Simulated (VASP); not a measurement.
# Na₂PdC₂ (strained database structure): a PBE single-point calculation in VASP

INCAR

```
NSW = 0
NELM = 120
EDIFF = 1E-7
LREAL = .FALSE.
SIGMA = 0.02
LCHARG = .FALSE.
ISMEAR = -1
IBRION = -1
LASPH = .TRUE.
PREC = Accurate
ISIF = 2
LWAVE = .FALSE.
GGA = PE
NBANDS = 24
ENCUT = 520
```

KPOINTS

```
KPOINTS created by Atomic Simulation Environment
0
Gamma
6 6 6
0 0 0
```

KPOINTS_OPT

```
special points
7
Reciprocal
0.0000000000 0.0000000000 0.0000000000 1
0.5000000000 0.0000000000 0.0000000000 1
0.3333333333 0.3333333333 0.0000000000 1
0.0000000000 0.0000000000 0.5000000000 1
0.5000000000 0.0000000000 0.5000000000 1
0.3333333333 0.3333333333 0.5000000000 1
0.0000000000 0.5000000000 0.5000000000 1
```

POSCAR

```
Na Pd C
 1.0000000000000000
     4.3417900889075653    0.0000000000288676    0.0000000000000000
    -2.1708950444787827    3.7601005148790141    0.0000000000000000
     0.0000000000000000    0.0000000000000000    5.1401929618000004
 Na  Pd  C
   2   1   2
Cartesian
 -0.0000000000166666  2.5067336765956321  3.6781777343664084
  2.1708950444454498  1.2533668383122498  1.4620152274335925
  0.0000000000000000  0.0000000000000000  0.0000000000000000
 -0.0000000000000000 -0.0000000000000000  3.1942692198019387
  0.0000000000000000  0.0000000000000000  1.9459237419980624
```

VASP ran with the recommended PBE PAW datasets (32 valence electrons in the cell).

Command

```
mpirun -np 1 vasp_std
```

OSZICAR

```
N       E                     dE             d eps       ncg     rms          rms(c)
DAV:   1     0.283750233936E+03    0.28375E+03   -0.15583E+04  1632   0.143E+03
DAV:   2    -0.637837612773E+01   -0.29013E+03   -0.26856E+03  1688   0.401E+02
DAV:   3    -0.292883818050E+02   -0.22910E+02   -0.22370E+02  2096   0.112E+02
DAV:   4    -0.300257398818E+02   -0.73736E+00   -0.73640E+00  1840   0.213E+01
DAV:   5    -0.300470942261E+02   -0.21354E-01   -0.21352E-01  2128   0.335E+00    0.144E+01
DAV:   6    -0.264859223094E+02    0.35612E+01   -0.68169E+00  2024   0.205E+01    0.574E+00
DAV:   7    -0.260964266387E+02    0.38950E+00   -0.26032E+00  1872   0.119E+01    0.402E+00
DAV:   8    -0.260401320676E+02    0.56295E-01   -0.13386E-01  1976   0.317E+00    0.180E+00
DAV:   9    -0.260339923056E+02    0.61398E-02   -0.44911E-02  1800   0.144E+00    0.254E-01
DAV:  10    -0.260348594858E+02   -0.86718E-03   -0.17398E-03  2000   0.377E-01    0.146E-01
DAV:  11    -0.260353223882E+02   -0.46290E-03   -0.81368E-04  1728   0.203E-01    0.400E-02
DAV:  12    -0.260353353083E+02   -0.12920E-04   -0.47218E-05  2032   0.530E-02    0.146E-02
DAV:  13    -0.260353472979E+02   -0.11990E-04   -0.16140E-05  1712   0.249E-02    0.366E-03
DAV:  14    -0.260353474303E+02   -0.13244E-06   -0.53934E-07  2080   0.678E-03    0.222E-03
DAV:  15    -0.260353475106E+02   -0.80330E-07   -0.29140E-07  1448   0.402E-03
   1 F= -.26035348E+02 E0= -.26035348E+02  d E =-.279589E-09
       N       E                     dE             ncg
DAV:   1     0.213534918462E+04   -0.52985E+04      336
DAV:   2     0.189566289203E+03   -0.19458E+04      344
DAV:   3     0.430023430128E+02   -0.14656E+03      432
DAV:   4     0.386826619383E+02   -0.43197E+01      360
DAV:   5     0.385453530929E+02   -0.13731E+00      416
DAV:   6     0.385384773856E+02   -0.68757E-02      440
DAV:   7     0.385381808836E+02   -0.29650E-03      464
DAV:   8     0.385381751669E+02   -0.57167E-05      432
DAV:   9     0.385381749586E+02   -0.20831E-06      304
DAV:  10     0.385381749540E+02   -0.46732E-08      256
```

From OUTCAR

```
k-points           NKPTS =     34   k-points in BZ     NKDIM =     34   number of bands    NBANDS=     24

   NELECT =      32.0000    total number of electrons

   dimension x,y,z NGX =    32 NGY =   32 NGZ =   40
   dimension x,y,z NGXF=    64 NGYF=   64 NGZF=   80

  energy-cutoff  :      520.00
  volume of cell :       83.92
      direct lattice vectors                 reciprocal lattice vectors
     4.341790089  0.000000000  0.000000000     0.230319748  0.132975169  0.000000000
    -2.170895044  3.760100515  0.000000000    -0.000000000  0.265950337  0.000000000
     0.000000000  0.000000000  5.140192962     0.000000000  0.000000000  0.194545226

 k-points in reciprocal lattice and weights: KPOINTS created by Atomic Simulation Env
   0.00000000  0.00000000  0.00000000       0.005
   0.16666667  0.00000000  0.00000000       0.028
   0.33333333  0.00000000  0.00000000       0.028
   0.50000000 -0.00000000  0.00000000       0.014
   0.16666667  0.16666667  0.00000000       0.028
   0.33333333  0.16666667  0.00000000       0.056
   0.33333333  0.33333333  0.00000000       0.009
   0.00000000  0.00000000  0.16666667       0.009
   ...

 E-fermi :   2.4600

 k-point     1 :       0.0000    0.0000    0.0000
  band No.  band energies     occupation
      1     -20.9146      2.00000
      2     -20.8677      2.00000
      3     -20.8612      2.00000
      4     -20.8612      2.00000
      5     -20.8411      2.00000
      6     -20.8411      2.00000
      7     -11.5246      2.00000
      8      -3.5275      2.00000
      9      -2.9802      2.00000
     10      -0.4284      2.00000
     11      -0.4284      2.00000
     12      -0.1370      2.00000
     13      -0.0472      2.00000
     14      -0.0472      2.00000
     15       0.7591      2.00000
     16       0.7591      2.00000
     17       6.6702      0.00000
     18       8.3725      0.00000
     19       8.3725      0.00000
     20       8.7741      0.00000
     21       9.4433      0.00000
     22      10.5677      0.00000
     23      10.5677      0.00000
     24      11.2281      0.00000

 k-point     2 :       0.1667    0.0000    0.0000
  band No.  band energies     occupation
      1     -20.9120      2.00000
      2     -20.8733      2.00000
      3     -20.8630      2.00000
      4     -20.8599      2.00000
      5     -20.8441      2.00000
      6     -20.8404      2.00000
      7     -11.4958      2.00000
      8      -3.5095      2.00000
      9      -2.9250      2.00000
     10      -0.8707      2.00000
     11      -0.4709      2.00000
     12      -0.1027      2.00000
     13      -0.0554      2.00000
     14       0.3566      2.00000
     15       0.7568      2.00000
     16       0.8310      2.00000
     17       7.0597      0.00000
     18       7.7629      0.00000
     19       7.9229      0.00000
     20       8.3360      0.00000
     21       9.2303      0.00000
     22      10.0734      0.00000
     23      10.6838      0.00000
     24      11.4996      0.00000

 k-point     3 :       0.3333    0.0000    0.0000
  band No.  band energies     occupation
      1     -20.9056      2.00000
      2     -20.8838      2.00000
      3     -20.8663      2.00000
      4     -20.8619      2.00000
      5     -20.8475      2.00000
      6     -20.8394      2.00000
      7     -11.4376      2.00000
      8      -3.4706      2.00000
      9      -2.8078      2.00000
     10      -1.3114      2.00000
     11      -0.5505      2.00000
     12      -0.2199      2.00000
     13      -0.0716      2.00000
     14       0.5208      2.00000
     15       0.9780      2.00000
     16       1.3285      2.00000
     17       5.8721      0.00000
     18       7.2542      0.00000
     19       8.0000      0.00000
     20       8.2676      0.00000
     21       9.0122      0.00000
     22       9.2707      0.00000
     23      10.9172      0.00000
     24      11.9595      0.00000

 k-point     4 :       0.5000   -0.0000    0.0000
  band No.  band energies     occupation
      1     -20.8999      2.00000
      2     -20.8915      2.00000
      3     -20.8678      2.00000
      4     -20.8641      2.00000
      5     -20.8479      2.00000
      6     -20.8390      2.00000
      7     -11.4083      2.00000
      8      -3.4492      2.00000
      9      -2.7453      2.00000
     10      -1.4854      2.00000
     11      -0.5881      2.00000
     12      -0.2822      2.00000
     13      -0.0797      2.00000
     14       0.4807      2.00000
     15       1.0540      2.00000
     16       1.9067      2.00000
     17       4.8687      0.00000
     18       7.0676      0.00000
     19       8.0145      0.00000
     20       8.2358      0.00000
     21       8.9299      0.00000
     22       9.9724      0.00000
     23      10.1034      0.00000
     24      12.4120      0.00000

 k-point     5 :       0.1667    0.1667    0.0000
  band No.  band energies     occupation
      1     -20.9075      2.00000
      2     -20.8800      2.00000
      3     -20.8690      2.00000
      4     -20.8580      2.00000
      5     -20.8471      2.00000
      6     -20.8399      2.00000
      7     -11.4523      2.00000
      8      -3.4809      2.00000
      9      -2.8383      2.00000
     10      -1.1738      2.00000
     11      -0.6037      2.00000
     12      -0.1768      2.00000
     13      -0.0800      2.00000
     14       0.7150      2.00000
     15       0.7401      2.00000
     16       1.1472      2.00000
     17       6.5376      0.00000
     18       7.3657      0.00000
     19       7.9522      0.00000
     20       8.1195      0.00000
     21       8.2374      0.00000
     22      10.3484      0.00000
     23      10.7540      0.00000
     24      11.7593      0.00000

 k-point     6 :       0.3333    0.1667    0.0000
  band No.  band energies     occupation
      1     -20.9006      2.00000
      2     -20.8889      2.00000
      3     -20.8750      2.00000
      4     -20.8571      2.00000
      5     -20.8487      2.00000
      6     -20.8397      2.00000
      7     -11.4086      2.00000
      8      -3.4503      2.00000
      9      -2.7465      2.00000
     10      -1.3699      2.00000
     11      -0.7775      2.00000
     12      -0.2466      2.00000
     13      -0.1134      2.00000
     14       0.6544      2.00000
     15       0.9619      2.00000
     16       1.8028      2.00000
     17       5.3348      0.00000
     18       6.8576      0.00000
     19       7.5848      0.00000
     20       8.0260      0.00000
     21       9.0223      0.00000
     22       9.8957      0.00000
     23      10.8956      0.00000
     24      12.7369      0.00000

 k-point     7 :       0.3333    0.3333    0.0000
  band No.  band energies     occupation
      1     -20.8943      2.00000
      2     -20.8943      2.00000
      3     -20.8806      2.00000
      4     -20.8518      2.00000
      5     -20.8518      2.00000
      6     -20.8402      2.00000
      7     -11.3942      2.00000
      8      -3.4406      2.00000
      9      -2.7159      2.00000
     10      -1.1554      2.00000
     11      -1.1554      2.00000
     12      -0.1969      2.00000
     13      -0.1969      2.00000
     14       0.8595      2.00000
     15       0.8595      2.00000
     16       2.0219      2.00000
     17       5.7437      0.00000
     18       5.7437      0.00000
     19       7.6451      0.00000
     20       7.6451      0.00000
     21       9.8345      0.00000
     22       9.8345      0.00000
     23      11.0950      0.00000
     24      11.8717      0.00000

 k-point     8 :       0.0000    0.0000    0.1667
  band No.  band energies     occupation
      1     -20.9123      2.00000
      2     -20.8703      2.00000
      3     -20.8604      2.00000
      4     -20.8604      2.00000
      5     -20.8420      2.00000
      6     -20.8420      2.00000
      7     -11.4873      2.00000
      8      -4.4190      2.00000
      9      -1.9529      2.00000
     10      -0.9456      2.00000
     11      -0.9456      2.00000
     12      -0.1112      2.00000
     13       0.6588      2.00000
     14       0.6588      2.00000
     15       0.7735      2.00000
     16       0.7735      2.00000
     17       6.4231      0.00000
     18       7.6221      0.00000
     19       7.6221      0.00000
     20       8.4420      0.00000
     21      10.0066      0.00000
     22      10.6097      0.00000
     23      10.6097      0.00000
     24      11.9222      0.00000

 ...

  Total        1.8632304      1.8632304      6.4349502      0.0000000      0.0000000      0.0000000
  in kB       35.5737333     35.5737333    122.8593104      0.0000000      0.0000000      0.0000000
  external PRESSURE =      64.6689257 kB  Pullay stress =       0.0000000 kB

 POSITION                                       TOTAL-FORCE (eV/Angst)
 -----------------------------------------------------------------------------------
     -0.00000      2.50673      3.67818        -0.000000     -0.000000     -0.006868
      2.17090      1.25337      1.46202        -0.000000      0.000000      0.006868
      0.00000      0.00000      0.00000        -0.000000     -0.000000     -0.000000
      0.00000      0.00000      3.19427        -0.000000      0.000000      0.702729
      0.00000      0.00000      1.94592         0.000000     -0.000000     -0.702729
 -----------------------------------------------------------------------------------
    total drift:                               -0.000000      0.000000     -0.000000

  FREE ENERGIE OF THE ION-ELECTRON SYSTEM (eV)
  ---------------------------------------------------
  free  energy   TOTEN  =       -26.0353475106 eV

  energy  without entropy=      -26.0353475103  energy(sigma->0) =      -26.03534751
```

| Item | Value |
| --- | --- |
| gap between bands v and c | 0.74 eV |
| least direct gap | 0.81 eV |
| pressure | 6.5 GPa |
| largest force | 0.70 eV/Å |

Band v is the last that the valence electrons fill when counted band by band, and c is the next.

The run took about 58 s on one core of a shared host (Intel Xeon Platinum 8488C) and held 0.25 GiB at most.
